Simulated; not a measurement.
# ThCu2P2: one crystal by all-electron and frozen-core methods

The same cell of ThCu2P2 is computed with full-potential LAPW, PAW on the default files and datasets made for this crystal, to set the results side by side.

Method: DFT PBE, scalar-relativistic.

### 1 The system as given

It takes space group P-3m1 (No. 164, trigonal). Conventional cell: a = 4.028 Å, b = 4.028 Å, c = 6.469 Å, α = 90.00°, β = 90.00°, γ = 120.00°. Around Th (site symmetry -3m) lie 6 P at 2.89 Å and 6 Cu at 3.30 Å. Cu (site symmetry 3m) is surrounded by 4 P at 2.41 Å. P (site symmetry 3m) is surrounded by 4 Cu at 2.41 Å and 3 Th at 2.89 Å.

Coordinates:

```
Th Cu P
1.0
     4.02800    0.00000    0.00000
    -2.01400    3.48835    0.00000
     0.00000    0.00000    6.46900
Th Cu P
1 2 2
Direct
  0.00000 0.00000 0.00000
  0.33333 0.66667 0.63700
  0.66667 0.33333 0.36300
  0.33333 0.66667 0.26450
  0.66667 0.33333 0.73550
```

Structure: COD 8103563, as refined from experiment and not relaxed.

Atoms are numbered in the order of the input: Th1, Cu2, Cu3, P4, P5.

### 2 Full-potential LAPW

input.yaml

```yaml
crystal:
  lattice:
    - [4.0279998586, 0.0, 0.0]
    - [-2.0139999293, 3.488350204, 0.0]
    - [0.0, 0.0, 6.469]
  atoms:
    - { symbol: Th, position: [0.0, 0.0, 0.0] }
    - { symbol: Cu, position: [0.3333333333, 0.6666666667, 0.637] }
    - { symbol: Cu, position: [0.6666666667, 0.3333333333, 0.363] }
    - { symbol: P, position: [0.3333333333, 0.6666666667, 0.2645] }
    - { symbol: P, position: [0.6666666667, 0.3333333333, 0.7355] }
kpoints:
  mp_grid: { grid: [9, 9, 5] }
  band_path:
    path:
      - [0.0, 0.0, 0.0]
      - [0.5, 0.0, 0.0]
      - [0.3333333333, 0.3333333333, 0.0]
      - [0.0, 0.0, 0.0]
      - [0.0, 0.0, 0.5]
      - [0.5, 0.0, 0.5]
      - [0.3333333333, 0.3333333333, 0.5]
      - [0.0, 0.0, 0.5]
      - [0.5, 0.0, 0.5]
    npoints: 8
scf:
  occupations: { method: fermi_dirac, width: 0.05 }
hamiltonian:
  xc: pbe
  pseudopotentials: { kind: all_electron, lapw: { basis_error: 0.0005 } }
output:
  forces: true
  stress: true
  eigenvalues: true
  populations: true
  dos: { projected: true, de: 0.2, e_range: [-14, 8] }
```

Log:

```text
Th: projections on atomic orbitals take those of the free atom 1s2 2s2 2p6 3s2 3p6 3d10 4s2 4p6 4d10 4f14 5s2 5p6 5d10 5f0 6s2 6p6 6d2 7s2, of charge +0.00 (hamiltonian.pseudopotentials.projection_atoms)
Cu: projections on atomic orbitals take those of the free atom 1s2 2s2 2p6 3s2 3p6 3d10 4s1, of charge +0.00 (hamiltonian.pseudopotentials.projection_atoms)
P: projections on atomic orbitals take those of the free atom 1s2 2s2 2p6 3s2 3p3, of charge +0.00 (hamiltonian.pseudopotentials.projection_atoms)
LAPW: plane waves up to 8.721 Å⁻¹, error target 5.0e-4 eV per atom; small_component_spin mean_spin; P in spheres of 1.081 Å, 13 of its electrons in bands, Dirac shells []; Cu in spheres of 1.329 Å, 19 of its electrons in bands, Dirac shells []; Th in spheres of 1.352 Å, 44 of its electrons in bands, Dirac shells []
Engine: dft
Pseudopotentials: kind: all_electron
Pseudopotential: Th, LAPW, valence charge 44, Koelling and Harmon's equation, gaussian nucleus
Pseudopotential: Cu, LAPW, valence charge 19, Koelling and Harmon's equation, gaussian nucleus
Pseudopotential: P, LAPW, valence charge 13, Koelling and Harmon's equation, gaussian nucleus
Functional definition: PBE
  parameter kappa = 0.804
  parameter beta = 0.06672455060314922
  exchange = pbe_x(kappa = kappa, mu = beta*pi^2/3)
  correlation = pbe_c(beta = beta)
Crystal: 5 atoms, lattice volume = 90.896 Å³
Basis set: ecut = 289.7487493411158 eV, 1013 PW (Γ), exchange–correlation at level 2
Bands: 65, of which v1, the nominal top of the filled ones, is band 54 counted from 1 (53 counted from 0)
Symmetry: 12 space group operations
Space group: P-3m1 (ITA 164), of the structure as read, at distance tolerance 4.5e-5 Å
k-points: 50 of 405
Non-local potential: Th, projectors of the file, none
Non-local potential: Cu, projectors of the file, none
Non-local potential: P, projectors of the file, none
Initial density: superposition of atomic densities (chi_scale 0.1, normalization cell, long waves kept (reshape's long-wave potential 0.07 eV rms))
Initial wavefunctions: plane waves of lowest kinetic energy (no species holds an atomic orbital)
Functional: x = pbe(κ = 0.804, μ = 0.2195149727645171), c = pbe(β = 0.06672455060314922)
iter 1 solved again at ethr=4.18e-2 eV; its pass at ethr=1.00e-1 eV (dr2=4.51e1 eV) is discarded
SCF iter   1: F=—  HF=-827999.646520 eV  |F-HF|=—  |Δ(HF+E_count)|=         —  Δρ=1.09e-1  dr2=4.51e1  ethr=4.18e-2  ⟨swp⟩=2.0  Hψ=19823  notcnv=0
preconditioner: auto → LDOS  [metal: Δε(μ)=0.003 eV  Ē_g=7.265 eV  σ=0.050 eV  W_gap=0.01  n_scr=34 (ndim 8)  ℏωp=25.2 eV  f_vac=0.032  D(μ)=7.87/eV (n_scr^D=98)  β→1.0]
SCF iter   2: F=—  HF=-827996.123228 eV  |F-HF|=—  |Δ(HF+E_count)|=    3.52e0  Δρ=4.73e-2  dr2=1.05e1  ethr=4.18e-2  ⟨swp⟩=2.0  Hψ=8534  notcnv=0
preconditioner: auto → Resta (q_TF=auto, 2.808 Å⁻¹)  ε∞=12.2  [insulator: Δε(μ)=0.494 eV  Ē_g=7.551 eV  σ=0.050 eV  W_gap=0.98  n_scr=34 (ndim 8)  ℏωp=25.2 eV  f_vac=0.050  D(μ)=0.02/eV (n_scr^D=0)  ε∞_Penn≈12.2  β→0.5]
SCF iter   3: F=—  HF=-827993.921803 eV  |F-HF|=—  |Δ(HF+E_count)|=    2.20e0  Δρ=3.36e-2  dr2=3.75e0  ethr=9.69e-3  ⟨swp⟩=2.1  Hψ=9433  notcnv=0
SCF iter   4: F=—  HF=-827993.446842 eV  |F-HF|=—  |Δ(HF+E_count)|=         —  Δρ=1.72e-2  dr2=1.17e0  ethr=3.47e-3  ⟨swp⟩=2.1  Hψ=9623  notcnv=0
the basis was enlarged: its passes take 1.5 MiB over the memory plan, 2 of 2 planned eigensolver slots
iter 5 solved again at ethr=8.94e-6 eV; its pass at ethr=1.08e-3 eV (dr2=9.65e-3 eV) is discarded
SCF iter   5: F=—  HF=-827993.317790 eV  |F-HF|=—  |Δ(HF+E_count)|=   1.29e-1  Δρ=3.69e-3  dr2=9.65e-3  ethr=8.94e-6  ⟨swp⟩=2.5  Hψ=16186  notcnv=0
SCF iter   6: F=—  HF=-827993.302923 eV  |F-HF|=—  |Δ(HF+E_count)|=   1.49e-2  Δρ=4.27e-3  dr2=7.25e-2  ethr=8.94e-6  ⟨swp⟩=3.0  Hψ=10202  notcnv=0
SCF iter   7: F=—  HF=-827993.285978 eV  |F-HF|=—  |Δ(HF+E_count)|=   1.69e-2  Δρ=2.44e-3  dr2=2.23e-2  ethr=8.94e-6  ⟨swp⟩=2.1  Hψ=9264  notcnv=0
SCF iter   8: F=—  HF=-827993.279987 eV  |F-HF|=—  |Δ(HF+E_count)|=   5.99e-3  Δρ=6.04e-4  dr2=7.85e-4  ethr=8.94e-6  ⟨swp⟩=2.0  Hψ=9287  notcnv=0
SCF iter   9: F=—  HF=-827993.279985 eV  |F-HF|=—  |Δ(HF+E_count)|=   2.30e-6  Δρ=3.53e-4  dr2=6.26e-4  ethr=7.26e-7  ⟨swp⟩=2.5  Hψ=9283  notcnv=0
SCF iter  10: F=—  HF=-827993.279848 eV  |F-HF|=—  |Δ(HF+E_count)|=   1.36e-4  Δρ=1.77e-4  dr2=9.95e-5  ethr=5.79e-7  ⟨swp⟩=2.0  Hψ=9257  notcnv=0
SCF iter  11: F=—  HF=-827993.279820 eV  |F-HF|=—  |Δ(HF+E_count)|=   2.84e-5  Δρ=5.28e-5  dr2=5.82e-6  ethr=9.21e-8  ⟨swp⟩=2.0  Hψ=9257  notcnv=0
SCF iter  12: F=—  HF=-827993.279824 eV  |F-HF|=—  |Δ(HF+E_count)|=   3.76e-6  Δρ=3.92e-5  dr2=2.87e-6  ethr=5.39e-9  ⟨swp⟩=3.0  Hψ=9531  notcnv=0
SCF iter  13: F=—  HF=-827993.279822 eV  |F-HF|=—  |Δ(HF+E_count)|=   1.38e-6  Δρ=8.78e-6  dr2=1.72e-7  ethr=2.66e-9  ⟨swp⟩=3.0  Hψ=9514  notcnv=0
SCF iter  14: F=-827993.279823 eV  HF=-827993.279822 eV  |F-HF|=3.96e-9  |Δ(HF+E_count)|=   6.96e-8  Δρ=2.52e-6  dr2=1.21e-8  ethr=1.59e-10  ⟨swp⟩=3.0  Hψ=9654  notcnv=0
SCF 1 converged in 14 iterations: F = -827993.279823 eV  dr2 = 1.21e-8
NSCF: frozen V_eff on 65 k-points
SCF converged after 14 iterations
Free energy (F): -827993.279823 eV
Harris-Foulkes:  -827993.279822 eV  (|F-HF|=3.96e-9)
Internal energy: -827993.279301 eV  (E = F + TS)
E sigma→0 (E₀):  -827993.279562 eV
Entropy (-TS):   -0.000521 eV (-0.104 meV/atom)
Fermi energy:    15.396292 eV
--- Per-component energies (eV) ---
  E_band       = -9052.461284
  E_kinetic    = 969190.101492
  E_xc         = -17385.339670
  E_electrostatic = -1779798.041123  (all electrons and nuclei)
  E_smearing   = -0.000521  (= −TS)
  E_closure    = 0.000000  (closes the sum)
  E_atoms      = -827963.896085  (free atoms, spherical and without spin; not in F)
  Σ components = -827993.279823   (vs F -827993.279823, Δ=0.00e0)
  Basis errors (estimates in eV, not in F): energy 2.3e-4 per atom: plane waves 2.1e-4 (1.2e-4 summed), levels above the bands 3.7e-35, relativity 2.5e-8, radial functions 1.5e-5, core shells 7.6e-9; eigenvalues (radial functions only) 8.0e-7; not estimated: angular momenta, meshes, grids; target (lapw.basis_error) 5.0e-4; muffin-tin radii P 1.081 Å, Cu 1.329 Å, Th 1.352 Å
--- Forces (eV/Å), atoms counted from 1 ---
  atom   1  Th     0.00000000     0.00000000     0.00000000
  atom   2  Cu    -0.00000000    -0.00000000     0.00979476
  atom   3  Cu     0.00000000     0.00000000    -0.00979476
  atom   4  P     -0.00000000     0.00000000     0.21418291
  atom   5  P      0.00000000    -0.00000000    -0.21418291
  max |Σ_I F_I| component: 0.00e0 eV/Å
--- Stress (GPa, compression-positive) ---
        0.183746       0.000000       0.000000
        0.000000       0.183746      -0.000000
        0.000000       0.000000       0.521542
  P = ⅓ Tr σ = 0.2963 GPa (2.963 kbar)
--- Band table (eV; the first three rows and the last of 50) ---
  k-point 0: bands = ["-306.7411", "-306.7301", "-306.7301", "-306.7208", "-306.7152", "-306.7152", "-306.7148", "-260.0070", "-167.8160", "-167.7930", "-167.7930", "-152.7498", "-152.7498", "-103.2285", "-103.2285", "-103.2265", "-103.2265", "-103.2265", "-103.2265", "-97.4684", "-97.4675", "-68.4326", "-68.4136", "-68.4136", "-68.3964", "-68.3964", "-54.8877", "-54.8827", "-54.8268", "-54.8268", "-54.8226", "-54.8226", "-24.0083", "-2.4864", "-1.7507", "-1.7507", "3.3930", "5.5841", "9.6744", "11.0603", "11.0603", "11.1623", "11.1623", "11.5764", "11.9933", "11.9933", "12.4073", "12.6241", "12.6241", "14.0088", "14.0088", "14.6080", "15.2855", "15.2855", "16.4562", "16.9162", "16.9383", "16.9383", "17.5868", "17.5868", "17.7597", "17.9742", "18.4083", "18.6111", "18.6111"]
  k-point 1: bands = ["-306.7411", "-306.7301", "-306.7301", "-306.7208", "-306.7152", "-306.7152", "-306.7148", "-260.0070", "-167.8160", "-167.7930", "-167.7930", "-152.7498", "-152.7498", "-103.2285", "-103.2285", "-103.2265", "-103.2265", "-103.2265", "-103.2265", "-97.4684", "-97.4675", "-68.4326", "-68.4136", "-68.4136", "-68.3964", "-68.3964", "-54.8877", "-54.8827", "-54.8268", "-54.8268", "-54.8226", "-54.8226", "-24.0083", "-2.4947", "-1.7507", "-1.7507", "3.5620", "5.3103", "9.8689", "10.9749", "10.9749", "11.2541", "11.2541", "11.5781", "12.0357", "12.0357", "12.3899", "12.5841", "12.5841", "14.0498", "14.0498", "14.3932", "15.1129", "15.1129", "16.3676", "16.8981", "16.9701", "16.9701", "17.5812", "17.5812", "17.7866", "18.4082", "18.5257", "18.5838", "18.5838"]
  k-point 2: bands = ["-306.7411", "-306.7301", "-306.7301", "-306.7208", "-306.7152", "-306.7152", "-306.7148", "-260.0070", "-167.8160", "-167.7930", "-167.7930", "-152.7498", "-152.7498", "-103.2285", "-103.2285", "-103.2265", "-103.2265", "-103.2265", "-103.2265", "-97.4684", "-97.4675", "-68.4326", "-68.4136", "-68.4136", "-68.3964", "-68.3964", "-54.8877", "-54.8827", "-54.8268", "-54.8268", "-54.8226", "-54.8226", "-24.0083", "-2.5080", "-1.7506", "-1.7506", "4.0203", "4.7022", "10.2002", "10.9023", "10.9023", "11.3398", "11.3398", "11.5175", "12.1105", "12.1105", "12.4028", "12.5118", "12.5118", "14.0791", "14.1458", "14.1458", "14.8351", "14.8351", "16.2865", "16.7618", "16.9696", "16.9696", "17.5943", "17.5943", "18.0874", "18.4082", "18.5633", "18.5633", "19.3619"]
  k-point 49: bands = ["-306.7411", "-306.7301", "-306.7301", "-306.7208", "-306.7152", "-306.7152", "-306.7148", "-260.0070", "-167.8160", "-167.7930", "-167.7930", "-152.7498", "-152.7498", "-103.2285", "-103.2285", "-103.2265", "-103.2265", "-103.2265", "-103.2265", "-97.4679", "-97.4679", "-68.4326", "-68.4136", "-68.4136", "-68.3963", "-68.3963", "-54.8853", "-54.8853", "-54.8275", "-54.8247", "-54.8247", "-54.8221", "-23.9647", "-2.4116", "-2.4116", "-2.1447", "5.0668", "5.0668", "10.3193", "10.3193", "10.7673", "11.4311", "11.4311", "11.8832", "12.0079", "12.1070", "12.3578", "12.3578", "12.4400", "12.7366", "12.7366", "13.7437", "13.7437", "13.9202", "16.5673", "16.5673", "16.7712", "17.5604", "17.6304", "17.6304", "18.1139", "18.9548", "18.9548", "19.5307", "21.1882"]
--- Löwdin populations: 5 sites ---
  site symbol       q [e]
     0     Th     89.8910
     1     Cu     28.3130
     2     Cu     28.3130
     3      P     15.5651
     4      P     15.5651
  spilling = 0.001983 (of n_electrons = 178.000000)
```

Wall time 97 s (2 threads, shared host).

In short: pressure 0.30 GPa; gap 0.20 eV, indirect from Γ to L; largest force 0.214 eV/Å.

Levels at the path's labelled points, in eV from the valence-band top:

```csv
point,band 51,band 52,band 53,band 54,band 55,band 56,band 57
Γ,-1.28,-0.68,0.00,0.00,1.17,1.63,1.65
M,-2.12,-1.86,-1.79,-1.21,1.04,1.89,2.00
K,-2.57,-1.87,-1.87,-0.58,1.34,1.64,1.64
Γ,-1.28,-0.68,0.00,0.00,1.17,1.63,1.65
A,-1.12,-1.12,-0.50,-0.50,0.99,1.45,1.68
L,-2.43,-2.34,-0.73,-0.40,0.20,1.67,2.02
H,-2.55,-1.51,-1.51,-1.45,1.24,1.24,1.50
A,-1.12,-1.12,-0.50,-0.50,0.99,1.45,1.68
L,-2.43,-2.34,-0.73,-0.40,0.20,1.67,2.02
```

States per cell, counted by energy window (eV from the valence-band top, on a grid of 0.20 eV):

```csv
from,to,total,Cu 3d,Th 5f,P 3p,Th 6d
-10,-9,0.68,0.04,0.01,0.01,0.03
-9,-8,0.00,0.00,0.00,0.00,0.00
-8,-7,0.00,0.00,0.00,0.00,0.00
-7,-6,0.00,0.00,0.00,0.00,0.00
-6,-5,2.79,0.45,0.03,1.32,0.35
-5,-4,3.90,1.71,0.04,1.51,0.28
-4,-3,9.49,6.90,0.08,1.84,0.40
-3,-2,9.20,7.62,0.07,0.68,0.53
-2,-1,3.99,1.72,0.16,1.30,0.51
-1,0,2.64,0.84,0.24,1.10,0.31
0,1,1.15,0.11,0.28,0.16,0.46
1,2,5.17,0.18,2.79,0.35,1.22
2,3,7.72,0.08,6.39,0.19,0.44
3,4,4.51,0.06,2.32,0.34,0.86
4,5,3.35,0.04,0.56,0.39,1.36
```

(Part 1 of 2 ends here.)
